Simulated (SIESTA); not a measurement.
# CuO (Tenorite) under changes of volume

One of the cells (10.163 Å³/atom); the others are scaled copies at fixed shape and fractional positions:

```
CELL_PARAMETERS angstrom
2.34465 -1.71340 0.00000
2.34465 1.71340 0.00000
-0.86055 0.00000 5.05944
ATOMIC_POSITIONS crystal
Cu 0.49680 0.00320 0.50000
Cu 0.00320 0.49680 0.00000
O 0.40560 0.57140 0.75370
O 0.57140 0.40560 0.25370
```

```yaml
Program: SIESTA 5.4.2
Functional: LDA
Potentials_or_basis: PseudoDojo 0.4 standard (LDA files)
Basis: DZP (energy shift 0.003 Ry; two zetas on semicore shells)
Grid_cutoff: 800 Ry
Energy_shift: 0.003 Ry
k_mesh: 10 × 10 × 5
Occupations: fermi-dirac, width 0.05 eV
Spin: no spin polarisation
```

```csv
volume (Å³/atom),energy over the lowest point (meV/atom),pressure (GPa),largest force (eV/Å)
9.553,2.02,3.9,0.953
9.756,0.00,-0.6,0.879
9.959,3.29,-4.5,0.808
10.163,11.28,-8.0,0.754
10.366,?,?,?
10.569,39.40,-13.9,0.733
10.772,58.56,-16.3,0.732
```

Q: What does the run at 10.366 Å³/atom give?

A: Energy over the lowest point 23.48 meV/atom; pressure -11.1 GPa; largest force 0.740 eV/Å.

Worked out: A Birch-Murnaghan fit of order 3 (a polynomial in V^(-2/3)) to the other rows has its minimum at 9.73 Å³/atom with B0 = V·E''(V) = 204 GPa and B' = 4.7 at fixed shape and positions, which overstates the stiffness. It gives 23.49 meV/atom at 10.366 Å³/atom, against the run's 23.48, and -dE/dV = -11.1 GPa, against -11.1.

Energies are extrapolated to zero smearing.

Caveats: short orbitals over semicore shells can move pressures by several GPa; the basis of atomic orbitals isn't converged, which shifts pressures, moduli and gaps; the run has no spin polarisation.

Cost: 7 timed runs behind this (LDA single point; inputs of 4 atoms) took 52 to 61 s of wall time each (median 57 s), on one thread of Arm Neoverse V1. Launch command of the longest: `siesta < CuO.fdf > CuO.out 2>&1`. The hosts were shared with other jobs, which can slow a run.
